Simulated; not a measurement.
**Ti₂Pd: frozen-core PAW against all-electron methods**

```yaml
crystal:
  lattice:
    - [-1.54500, 1.54500, 5.02700]
    - [1.54500, -1.54500, 5.02700]
    - [1.54500, 1.54500, -5.02700]
  atoms:
    - { symbol: Ti, position: [0.34000, 0.34000, 0.00000] }
    - { symbol: Ti, position: [0.66000, 0.66000, 0.00000] }
    - { symbol: Pd, position: [0.00000, 0.00000, 0.00000] }
```

Atoms are numbered in the order listed.

The geometry is COD entry 1522585, unchecked; take it as a test cell.

Spin polarisation is left out, and whether a magnetic state lies lower isn't shown here.

All numbers are computed: DFT, PBEsol, PAW with the program's default frozen-core files, scalar-relativistic; DFT, PBEsol, all-electron PAW with datasets made for the crystal, scalar-relativistic; DFT, PBEsol, all-electron LAPW, scalar-relativistic.

For PAW: a Γ-centred 16×16×16 k mesh, Fermi–Dirac smearing of 0.05 eV, cutoff 420 eV, no spin polarisation; the PAW files were made with PBE, and the program remakes their frozen cores for this functional. The crystal-made all-electron datasets (AE datasets) take a cutoff of 280 eV at this cell. LAPW targets a basis error of 0.5 meV/atom. The runs share mesh, smearing and spin set-up. Plane-wave (PAW) pressures include the program's estimate of the Pulay term.

Stress and pressure are positive in compression.

Levels count from the Fermi level.

```tsv
quantity	PAW	AE datasets	LAPW
pressure (GPa)	-3.42	-3.44	-3.44
stress xx (GPa)	-2.95	-2.97	-2.97
stress zz (GPa)	-4.36	-4.38	-4.38
force on Ti1, z (eV/Å)	-0.616	-0.615	-0.615
highest filled level at Γ (eV)	-1.434	-1.434	-1.434
lowest empty level at Γ (eV)	0.858	0.859	0.859
highest filled level at S0 (eV)	-0.320	-0.320	-0.320
lowest empty level at S0 (eV)	0.326	0.326	0.326
highest filled level at N (eV)	-0.444	-0.444	-0.444
lowest empty level at N (eV)	0.481	0.481	0.481
```

Run times: 3 timed runs behind this (inputs of 3 atoms) needed 51 s to 4.1 min of wall time each, on one thread of Arm Neoverse V2. Launch command: `dft run input.yaml --threads 1 --pin off --max-ram 4096MiB --backend cpu --events-out ev --progress --plain --runs-dir out`. The hosts were shared with other jobs. The program was a development build.
